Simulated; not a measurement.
## In₂Au

Method: PBE with spin–orbit coupling; two-component spinors; PAW, 420 eV, 10×10×10 k-mesh, Gaussian smearing of 0.05 eV. The datasets are the program's generated set soft_2.

```yaml
crystal:
  lattice:
    - [0.00000, 3.33031, 3.33031]
    - [3.33031, 0.00000, 3.33031]
    - [3.33031, 3.33031, 0.00000]
  atoms:
    - { symbol: In, position: [0.25000, 0.25000, 0.25000] }
    - { symbol: In, position: [0.75000, 0.75000, 0.75000] }
    - { symbol: Au, position: [0.00000, 0.00000, 0.00000] }
```

The chain of runs began from a cell as deposited in COD, expanded in volume.

The cell is relaxed to zero pressure at this level.

The cell has space group Fm-3m (read at 0.01 Å). In it the stress is 0.02, 0.02, 0.02, 0.00, 0.00, 0.00 GPa and the largest force component 0.000 eV/Å. Each change below starts from this cell, without further relaxation. Stress is in GPa, positive in compression, in the order xx, yy, zz, yz, xz, xy; energies are counted from the cell above and are free energies with the smearing's entropy, which match forces and stress in a metal.

Q: What happens when atom 2 (In) is moved by 0.08 Å along z?

A: The energy changes by 11.7 meV per cell, and the force on it along the shift is -0.290 eV/Å (−F/u = 3.62 eV/Å²). Stress: 0.09, 0.09, 0.14, 0.00, 0.00, 0.68.
```tsv
atom	Fx (eV/Å)	Fy	Fz
In1	0.000	0.000	0.102
In2	0.000	0.000	-0.290
Au3	0.000	0.000	0.187
```
In a harmonic crystal the energy would rise by −½F·u = ½ × 3.62 × 0.08² eV = 11.6 meV, which matches.

Q: What stress follows from an engineering strain of 3 % in yz, atoms carried along?

A: 0.08, 0.09, 0.09, -1.09, 0.00, 0.00 GPa; the energy changes by 7.6 meV per cell.
| atom | Fx (eV/Å) | Fy | Fz |
| --- | --- | --- | --- |
| In1 | -0.114 | 0.000 | 0.000 |
| In2 | 0.114 | 0.000 | 0.000 |
| Au3 | 0.000 | 0.000 | 0.000 |
The change of the stress over the strain gives a clamped-atom stiffness of about 36 GPa for this component.
In a harmonic crystal the energy would rise by V(½Cε² − σ₀ε), with σ₀ the stress of the unstrained cell, = 7.6 meV, which matches. The relaxed cell is 7 % larger in volume than the cell of this structure in the Crystallography Open Database (22.91 Å³/atom, 1963).

Cost: 3 timed runs behind this (inputs of 3 atoms) took 45 to 91 s of wall time each, on 4 threads of Arm Neoverse V2. Launch command: `dft run input.yaml --threads 4 --pin off --max-ram 7168MiB --backend cpu --events-out ev --progress --plain --runs-dir out`. The hosts were shared with other jobs. The program was a development build.
